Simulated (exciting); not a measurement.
Fitting the PBEsol energy curve of YSe

```cif
data_structure
_symmetry_space_group_name_H-M 'Fm-3m'
_symmetry_Int_Tables_number 225
_cell_length_a 5.7030
_cell_length_b 5.7030
_cell_length_c 5.7030
_cell_angle_alpha 90.000
_cell_angle_beta 90.000
_cell_angle_gamma 90.000
_cell_volume 185.49
loop_
_atom_site_label
_atom_site_type_symbol
_atom_site_symmetry_multiplicity
_atom_site_Wyckoff_symbol
_atom_site_fract_x
_atom_site_fract_y
_atom_site_fract_z
_atom_site_occupancy
Y1 Y 4 b 0.50000 0.00000 0.00000 1
Se1 Se 4 a 0.00000 0.00000 0.00000 1
```

The cell was scaled at fixed shape and fractions and run with exciting, all-electron LAPW+lo, shipped species files, valence relativity iora*; PBEsol, k mesh 8 × 8 × 8 on the cell of 2 atoms, fermi-dirac occupations of 0.05 eV, no spin polarisation, no spin-orbit coupling. Energies are those that the program minimises, any entropy of the smearing included. For a metal such a mesh isn't converged to the digits shown.

| V (Å³/atom) | energy over the lowest row (meV/atom) |
| --- | --- |
| 21.7946 | 20.675 |
| 22.2583 | 8.020 |
| 22.7220 | 1.208 |
| 23.1857 | 0.000 |
| 23.6494 | 3.887 |
| 24.1131 | ? |
| 24.5768 | 24.210 |

**Question.** Fit the third-order Birch-Murnaghan form, give V0, B0 and B′, and predict the energy left open.

**Answer.** With y = (V0/V)^(2/3), E = E0 + (9 V0 B0/16) [(y - 1)³ B′ + (y - 1)² (6 - 4y)]. Least squares through the rows shown give V0 = 23.0592 Å³/atom, E0 = -0.120 meV, B0 = 87.24 GPa (1 eV/Å³ = 160.218 GPa) and B′ = 4.21, with a largest miss of 0.087 meV, so B0 and B′ are loose. At V = 24.1131 the form with these constants gives 12.014 meV; the run gave 12.103 meV an atom.
